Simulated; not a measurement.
Band structure of Hg

```
CELL_PARAMETERS angstrom
2.23398 -2.04586 0.00000
2.23398 2.04586 0.00000
-0.34874 0.00000 3.03980
ATOMIC_POSITIONS crystal
Hg 0.50000 0.50000 0.50000
```

The cell is the one relaxed in the Materials Project (mp-1184569), not relaxed further here; entries there can be hypothetical.

Spin–orbit coupling is left out, though it moves levels of the heavy atoms by tenths of an eV or more.

Level of theory: DFT, r2SCAN, all-electron LAPW, scalar-relativistic.

Numerical set-up: a Γ-centred 11×11×11 k mesh, Fermi–Dirac smearing of 0.05 eV, basis error target 1 meV/atom, no spin polarisation.

Points in fractions of the reciprocal vectors of this cell: Γ (0, 0, 0), C (-0.462, 0.462, 0), C2 (-0.538, -0.462, 0), Y2 (-0.5, -0.5, 0), M2 (-0.5, -0.5, 0.5), D (-0.573, -0.427, 0.5), D2 (-0.427, 0.427, 0.5), A (0, 0, 0.5). The path joins them by straight lines in the order Γ–C–C2–Y2–Γ–M2–D–D2–A; legs that retrace an earlier one aren't tabulated. Energies are in eV from the Fermi level.

(1) Metal or insulator at this level of theory?

(2) Tabulate bands 13 to 19, counted from the lowest band of the run, along the path.

Answers

(1) No gap opens: metallic or semimetallic.

(2) 
| k (1/Å) | point | band 13 | band 14 | band 15 | band 16 | band 17 | band 18 | band 19 |
| --- | --- | --- | --- | --- | --- | --- | --- | --- |
| 0.00 | Γ | -8.24 | -8.19 | -6.31 | -6.30 | -6.26 | 9.99 | 10.33 |
| 0.28 |  | -8.10 | -7.98 | -6.37 | -6.36 | -6.31 | 8.49 | 9.07 |
| 0.57 |  | -7.70 | -7.11 | -6.49 | -6.48 | -6.33 | 6.24 | 6.71 |
| 0.85 |  | -7.26 | -7.06 | -6.62 | -6.61 | -4.78 | 4.37 | 4.69 |
| 1.14 |  | -7.70 | -6.73 | -6.72 | -6.29 | -2.37 | 2.41 | 3.69 |
| 1.42 | C | -7.78 | -6.80 | -6.76 | -5.72 | 0.12 | 1.26 | 2.70 |
| 1.81 |  | -7.60 | -6.84 | -6.59 | -6.58 | -2.08 | 0.24 | 6.65 |
| 2.19 |  | -7.74 | -6.97 | -6.84 | -6.29 | -2.81 | -1.24 | 11.82 |
| 2.58 |  | -7.74 | -6.97 | -6.84 | -6.29 | -2.81 | -1.24 | 11.82 |
| 2.96 |  | -7.60 | -6.84 | -6.59 | -6.58 | -2.08 | 0.24 | 6.65 |
| 3.35 | C2 | -7.78 | -6.80 | -6.76 | -5.72 | 0.12 | 1.26 | 2.70 |
| 3.37 |  | -7.78 | -6.80 | -6.76 | -5.70 | 0.27 | 1.22 | 2.61 |
| 3.39 |  | -7.78 | -6.80 | -6.76 | -5.68 | 0.40 | 1.18 | 2.54 |
| 3.41 |  | -7.78 | -6.80 | -6.76 | -5.67 | 0.50 | 1.16 | 2.48 |
| 3.44 |  | -7.78 | -6.80 | -6.77 | -5.66 | 0.56 | 1.15 | 2.44 |
| 3.46 | Y2 | -7.78 | -6.80 | -6.77 | -5.66 | 0.58 | 1.14 | 2.42 |
| 3.74 |  | -7.81 | -6.77 | -6.72 | -6.01 | -2.20 | 3.08 | 3.82 |
| 4.03 |  | -7.44 | -6.79 | -6.66 | -6.60 | -4.77 | 4.73 | 5.74 |
| 4.31 |  | -7.54 | -7.07 | -6.58 | -6.47 | -6.47 | 6.88 | 7.20 |
| 4.59 |  | -8.06 | -7.97 | -6.43 | -6.35 | -6.34 | 8.97 | 9.10 |
| 4.88 | Γ | -8.24 | -8.19 | -6.31 | -6.30 | -6.26 | 9.99 | 10.33 |
| 5.21 |  | -8.02 | -7.84 | -6.43 | -6.42 | -6.41 | 9.12 | 9.42 |
| 5.54 |  | -7.48 | -7.02 | -6.76 | -6.76 | -6.12 | 7.92 | 8.14 |
| 5.87 |  | -7.22 | -7.20 | -6.70 | -6.69 | -3.68 | 6.83 | 6.93 |
| 6.20 |  | -7.56 | -7.53 | -5.99 | -5.96 | -0.28 | 5.99 | 6.02 |
| 6.53 | M2 | -7.69 | -7.66 | -5.68 | -5.63 | 3.46 | 4.13 | 5.64 |
| 6.58 |  | -7.69 | -7.66 | -5.68 | -5.64 | 3.47 | 4.04 | 5.64 |
| 6.62 |  | -7.68 | -7.66 | -5.69 | -5.67 | 3.51 | 3.81 | 5.60 |
| 6.67 |  | -7.67 | -7.66 | -5.71 | -5.70 | 3.49 | 3.56 | 5.55 |
| 6.71 |  | -7.65 | -7.65 | -5.76 | -5.72 | 3.13 | 3.63 | 5.49 |
| 6.75 | D | -7.65 | -7.62 | -5.83 | -5.74 | 2.74 | 3.70 | 5.42 |
| 7.11 |  | -7.38 | -7.25 | -6.75 | -5.72 | 1.06 | 2.63 | 3.88 |
| 7.47 |  | -7.73 | -6.84 | -6.80 | -5.70 | 0.49 | 1.31 | 2.52 |
| 7.83 |  | -7.73 | -6.84 | -6.80 | -5.70 | 0.49 | 1.31 | 2.52 |
| 8.18 |  | -7.38 | -7.25 | -6.75 | -5.72 | 1.06 | 2.63 | 3.88 |
| 8.54 | D2 | -7.65 | -7.62 | -5.83 | -5.74 | 2.74 | 3.70 | 5.42 |
| 8.80 |  | -7.60 | -7.34 | -6.41 | -5.97 | 0.45 | 3.20 | 5.88 |
| 9.06 |  | -7.36 | -7.07 | -6.98 | -6.38 | -1.34 | 1.58 | 7.76 |
| 9.33 |  | -7.29 | -7.25 | -6.95 | -6.48 | -2.42 | 0.03 | 9.70 |
| 9.59 |  | -7.72 | -6.99 | -6.84 | -6.30 | -2.91 | -1.08 | 11.77 |
| 9.85 | A | -7.92 | -6.87 | -6.77 | -6.23 | -3.04 | -1.50 | 13.17 |

Time and hardware: the run behind this needed 42 s (wall time) on one thread (processor not recorded). The program was a development build.
